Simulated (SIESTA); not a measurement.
# SiO2 under changes of volume

One of the cells (12.634 Å³/atom); the others are scaled copies at fixed shape and fractional positions:

```
CELL_PARAMETERS angstrom
4.91656 0.00000 0.00000
-2.45828 4.25786 0.00000
0.00000 0.00000 5.43163
ATOMIC_POSITIONS crystal
Si 0.46880 0.00000 0.66667
Si 0.53120 0.53120 0.00000
Si 0.00000 0.46880 0.33333
O 0.73144 0.14454 0.45218
O 0.85546 0.58690 0.11885
O 0.41310 0.26856 0.78551
O 0.26856 0.41310 0.21449
O 0.58690 0.85546 0.88115
O 0.14454 0.73144 0.54782
```

The cell comes from a database or a generator and needn't be the stable form of this composition.

```yaml
Program: SIESTA 5.4.2
Functional: PBEsol
Potentials_or_basis: PseudoDojo 0.4 standard (PBEsol files)
Basis: DZP (energy shift 0.003 Ry)
Grid_cutoff: 800 Ry
Energy_shift: 0.003 Ry
k_mesh: 4 × 4 × 4
Occupations: fermi-dirac, width 0.05 eV
Spin: no spin polarisation
```

```tsv
volume (Å³/atom)	energy over the lowest point (meV/atom)	pressure (GPa)	gap on the mesh (eV)	largest force (eV/Å)
11.876	?	?	?	?
12.129	31.66	13.1	6.27	1.028
12.381	14.58	8.6	6.12	0.774
12.634	4.24	4.6	5.96	0.540
12.887	0.00	0.9	5.79	0.327
13.139	1.29	-2.5	5.62	0.141
13.392	7.65	-5.5	5.45	0.119
```

**Question.** What does the run at 11.876 Å³/atom give?

**Answer.** Energy over the lowest point 56.22 meV/atom; pressure 18.1 GPa; gap on the mesh 6.43 eV; largest force 1.306 eV/Å.

Worked out: A Birch-Murnaghan fit of order 3 (a polynomial in V^(-2/3)) to the other rows has its minimum at 12.95 Å³/atom with B0 = V·E''(V) = 176 GPa and B' = 4.0 at fixed shape and positions, which overstates the stiffness. It gives 56.26 meV/atom at 11.876 Å³/atom, against the run's 56.22, and -dE/dV = 18.1 GPa, against 18.1. A parabola through the other rows of the gap, of slope -6.83 eV per unit of ln V there, extrapolates to 6.42 eV, against the run's 6.43.

Energies are extrapolated to zero smearing.

Caveats: the basis of atomic orbitals isn't converged, which shifts pressures, moduli and gaps; forces of over 1 eV/Å show positions far from the minimum, so gaps and moduli don't describe the material at rest (some runs).

A mesh can miss the band edges.

Timing: 7 timed runs behind this (PBEsol single point; inputs of 9 atoms) needed 91 s to 1.8 min of wall time each (median 1.7 min), on one thread of Arm Neoverse V1. Launch command of the longest: `siesta SiO2.fdf > SiO2.out 2>&1`. The hosts were shared, so the times are rough.
